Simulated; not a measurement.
Single points with r2SCAN, PAW, spin-restricted, at the geometries given.

**Question.** Rank them by pressure, from most stretched to most compressed.
A.
NbSb2 (500 eV, 6×6×6 mesh on the cell that ran, as a rule the primitive one, fermi-dirac 0.1 eV)
```cif
data_structure
_symmetry_space_group_name_H-M 'C2/m'
_symmetry_Int_Tables_number 12
_cell_length_a 10.3432
_cell_length_b 3.6689
_cell_length_c 8.4178
_cell_angle_alpha 90.000
_cell_angle_beta 120.070
_cell_angle_gamma 90.000
_cell_volume 276.45
loop_
_atom_site_label
_atom_site_type_symbol
_atom_site_symmetry_multiplicity
_atom_site_Wyckoff_symbol
_atom_site_fract_x
_atom_site_fract_y
_atom_site_fract_z
_atom_site_occupancy
Sb1 Sb 4 i 0.64200 0.50000 0.02700 1
Nb1 Nb 4 i 0.84300 0.00000 0.30400 1
Sb2 Sb 4 i 0.09600 0.50000 0.39300 1
```
B.
Al2HgS4 (500 eV, 5×5×5 mesh on the cell that ran, as a rule the primitive one, gaussian 0.0737 eV)
Space group I-4 (No. 82). a = 5.456 Å, b = 5.456 Å, c = 10.201 Å, α = 90.00°, β = 90.00°, γ = 90.00°
```json
{"atom": "Al", "site": "2b", "symmetry": "-4..", "x": "0.5000", "y": "0.5000", "z": "0.0000"}
{"atom": "Hg", "site": "2a", "symmetry": "-4..", "x": "0.0000", "y": "0.0000", "z": "0.0000"}
{"atom": "Al", "site": "2d", "symmetry": "-4..", "x": "0.5000", "y": "0.0000", "z": "0.2500"}
{"atom": "S", "site": "8g", "symmetry": "1", "x": "0.2200", "y": "0.7600", "z": "0.3630"}
```
C.
HIO (500 eV, 5×5×2 mesh on the cell that ran, as a rule the primitive one, fermi-dirac 0.1 eV)
```
CELL_PARAMETERS angstrom
3.60364 0.00893 0.03046
0.00893 3.58598 -0.03862
0.06990 -0.08863 8.25482
ATOMIC_POSITIONS crystal
I 0.21210 0.20637 0.63554
I 0.75719 0.72512 0.33373
H 0.25972 0.28713 0.23728
H 0.79611 0.73524 0.78291
O 0.79233 0.26779 0.97309
O 0.28330 0.73303 0.00770
```

**Answer.** C (-8.5 GPa), A (-0.7 GPa), B (0.4 GPa).

Origins: HIO, a known structure type with other elements, at an estimated volume; Al2HgS4, a database entry at a rescaled volume; NbSb2, a database entry at a rescaled volume. Caveats for one or more cells: many states at the Fermi level without spin polarisation, so a magnetic state may lie lower; the k mesh is coarse if the cell is a metal.

Time and hardware: 3 timed runs behind this (inputs of 6 to 7 atoms) took 62 s to 1.9 min of wall time each, on one thread (processor not recorded). The program was a development build.
